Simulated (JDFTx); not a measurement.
## AlAs under changes of volume

One of the cells (22.675 Å³/atom); the others are scaled copies at fixed shape and fractional positions:

```
CELL_PARAMETERS angstrom
0.00000 2.83040 2.83040
2.83040 0.00000 2.83040
2.83040 2.83040 0.00000
ATOMIC_POSITIONS crystal
As 0.75000 0.75000 0.75000
Al 0.00000 0.00000 0.00000
```

- Program: JDFTx 1.7.0 (patched build)
- Functional: PBEsol
- Potentials or basis: PseudoDojo-SR-PBEsol-0.4.1-standard
- Cutoff: 1143 eV
- Density cutoff: 9143 eV
- k mesh: 8 × 8 × 8
- Occupations: fermi-dirac, width 0.05 eV
- Spin: no spin polarisation

```csv
volume (Å³/atom),energy over the lowest point (meV/atom),pressure (GPa),gap on the mesh (eV)
21.314,?,?,?
21.768,11.98,3.8,1.25
22.221,3.66,2.1,1.29
22.675,0.00,0.5,1.33
23.128,0.55,-0.9,1.36
23.582,4.89,-2.2,1.39
24.035,12.64,-3.3,1.42
```

Question: What does the run at 21.314 Å³/atom give?

Answer: Energy over the lowest point 25.47 meV/atom; pressure 5.7 GPa; gap on the mesh 1.21 eV.

Worked out: A Birch-Murnaghan fit of order 3 (a polynomial in V^(-2/3)) to the other rows has its minimum at 22.84 Å³/atom with B0 = V·E''(V) = 72 GPa and B' = 4.2. It gives 25.51 meV/atom at 21.314 Å³/atom, against the run's 25.47, and -dE/dV = 5.8 GPa, against 5.7. A straight line through the other rows of the gap, of slope 1.7 eV per unit of ln V, extrapolates to 1.22 eV, against the run's 1.21.

Energies are extrapolated to zero smearing.

A mesh can miss the band edges. Spin-orbit coupling on As is left out.

Run times: 7 timed runs behind this (PBEsol equation of state; inputs of 2 atoms) took 55 to 66 s of wall time each (median 58 s), on one thread of Intel Xeon 6975P-C (Granite Rapids). Launch command: `jdftx -c 1 -i AlAs.in -o AlAs.out`. The hosts were shared, so the times are rough.
